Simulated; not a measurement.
The system is TiMo.

```xyz
2
Lattice="1.5936 -2.3604 0.0000 1.5936 2.3604 0.0000 0.0000 0.0000 4.2507" Properties=species:S:1:pos:R:3 pbc="T T T"
Mo    0.0000    0.0000    0.0000
Ti    1.5936    0.0000    2.1254
```

The cell comes from a database or a generator and needn't be the stable form of this composition.

* Program: an electronic-structure code
* Task: single point
* Functional: PBEsol
* Potentials or basis: all-electron LAPW, scalar-relativistic
* Cutoff: 262 eV (chosen from the basis error)
* Basis error allowed: 0.001 eV/atom
* k mesh: 10 × 10 × 6
* Occupations: fermi-dirac, width 0.05 eV
* Spin: no spin polarisation

On this cell: pressure -6.6 GPa; largest force under 0.003 eV/Å; band gap on the k mesh none (metal or under the smearing width).

The same run follows on a disturbed copy (atoms moved at random, drawn with an rms of 0.05 Å):

```xyz
2
Lattice="1.5936 -2.3604 0.0000 1.5936 2.3604 0.0000 0.0000 0.0000 4.2507" Properties=species:S:1:pos:R:3 pbc="T T T"
Mo    0.0211   -0.0085    0.0239
Ti    1.5814   -0.0215    2.1206
```

**Question.** What does the disturbed cell give?

**Answer.** The energy (extrapolated to zero smearing) moves by +2.8 meV/atom; pressure -6.5 GPa; largest force 0.249 eV/Å; band gap on the k mesh none (metal or under the smearing width).

Forces in eV/Å, atoms in the order of the input:
```
Mo  -0.199 -0.039 -0.144
Ti   0.199  0.039  0.144
```

Stress tensor (GPa, compression positive):
```
-6.57 -0.02  0.05
-0.02 -7.57  0.02
 0.05  0.02 -5.51
```

Of two timed runs behind this (PBEsol single point; inputs of 2 atoms), the shorter needed 26 s of wall time and the longer 1.8 min, on one thread of AMD EPYC 7R43 (Zen 3). Launch command: `dft run input.yaml --threads 1 --pin off --max-ram 3072MiB --backend cpu --events-out ev --progress --plain --runs-dir out`. The hosts were shared with other jobs. The program was a development build.
